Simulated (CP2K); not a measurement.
SiO2:

```
Si O
1.0
     5.06052    0.00000    0.00000
    -2.53026    4.38254    0.00000
     0.00000    0.00000    5.54135
Si O
3 6
Cartesian
  2.5303 0.0000 0.0000
  1.2651 2.1913 3.6942
  -1.2651 2.1913 1.8471
  -0.9468 3.4683 0.9236
  0.0000 1.8284 2.7707
  1.5835 0.9142 4.6178
  3.4770 0.9142 0.9236
  2.5303 2.5541 2.7707
  0.9468 3.4683 4.6178
```

The cell comes from a database or a generator and needn't be the stable form of this composition.

Base run:

```yaml
Program: CP2K 2026.2
Functional: PBE
Potentials_or_basis: POTENTIAL_UZH Si GTH-PBE-q4, O GTH-PBE-q6; TZVP-MOLOPT-PBE-GTH basis
Density_cutoff: 9524 eV
k_mesh: 5 × 5 × 4
Occupations: fermi-dirac, width 0.05 eV
Spin: no spin polarisation
```

Its results: band gap on the k mesh 5.68 eV, indirect (least direct gap 5.88 eV); pressure 4.4 GPa; largest force 0.225 eV/Å.

Task: The run is repeated on the same cell with these changes: potentials or basis from POTENTIAL_UZH Si GTH-PBE-q4, O GTH-PBE-q6; TZVP-MOLOPT-PBE-GTH basis to POTENTIAL_UZH Si GTH-PBE-q4, O GTH-PBE-q6; DZVP-MOLOPT-PBE-GTH basis; basis sets from Si TZVP-MOLOPT-PBE-GTH-q4, O TZVP-MOLOPT-PBE-GTH-q6 to Si DZVP-MOLOPT-PBE-GTH-q4, O DZVP-MOLOPT-PBE-GTH-q6. What comes out?

Result: Band gap on the k mesh 6.46 eV, indirect (least direct gap 6.66 eV); pressure 4.9 GPa; largest force 0.279 eV/Å.

Caveats: the basis of atomic orbitals isn't converged, which shifts pressures, moduli and gaps.

Timing: of two timed runs behind this (PBE band structure; inputs of 9 atoms), the shorter took 30 s of wall time and the longer 38 s, on 2 MPI ranks of Arm Neoverse V2. Launch command: `OMP_NUM_THREADS=1 mpirun -n 2 cp2k.psmp -i sio2_bands.inp -o sio2_bands.out`. The hosts were shared with other jobs.
